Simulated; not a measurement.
## Nd, dhcp: geometry optimisation

These are results of an electronic-structure code, DFT, RPBE, plane waves (420 eV) with PAW, scalar-relativistic, not measurements. (PAW data from PBE, frozen cores regenerated.)

k-point mesh 10×10×3, Fermi-Dirac smearing 0.05 eV, starting moments 3.00 ×2, -3.00 ×2 μB. Cell and atoms relax.

Starting structure:

```yaml
crystal:
  lattice:
    - [3.6578981274, 0.0, 0.0]
    - [-1.8289490637, 3.1678327028, 0.0]
    - [0.0, 0.0, 11.7992]
  atoms:
    - { symbol: Nd, position: [0.0, 0.0, 0.0], spin: 3.0 }
    - { symbol: Nd, position: [0.0, 0.0, 0.5], spin: 3.0 }
    - { symbol: Nd, position: [0.3333333333, 0.6666666667, 0.75], spin: -3.0 }
    - { symbol: Nd, position: [0.6666666667, 0.3333333333, 0.25], spin: -3.0 }
hamiltonian:
  xc: rpbe
  pseudopotentials:
    kind: paw
    paw:
      Nd: "pseudopotentials/Nd.paw"
basis:
  ecutwfc: 420
  fft_grid_basis: typed
kpoints:
  mp_grid: { grid: [10, 10, 3], shift: [0, 0, 0] }
magnetization:
  spin_polarized: true
scf:
  occupations: { method: fermi_dirac, width: 0.05 }
relax:
  max_steps: 60
  f_tol: 0.01
  cell: {}
```

**Question.** What cell does the relaxation end in?

**Answer.** P6_3/mmc (spin ignored) with a = 3.724 Å, c = 12.790 Å (c/a = 3.435); 38.40 Å³ per atom against 34.18 at the start (12.3 %).

**Question.** How much energy does the relaxation gain?

**Answer.** 33.2 meV per atom.

**Question.** Which magnetic state does it end in?

**Answer.** ferrimagnetic, largest moment 3.75 μB in the atomic sphere; moments -3.75 ×2, 3.72 ×2 μB.

Open f shells have many self-consistent states, so the state found may not be the lowest.

Run time: the RPBE relaxation behind this (4 atoms in its input) took 2.1 min of wall time on 4 threads (processor not recorded). The program was a development build.
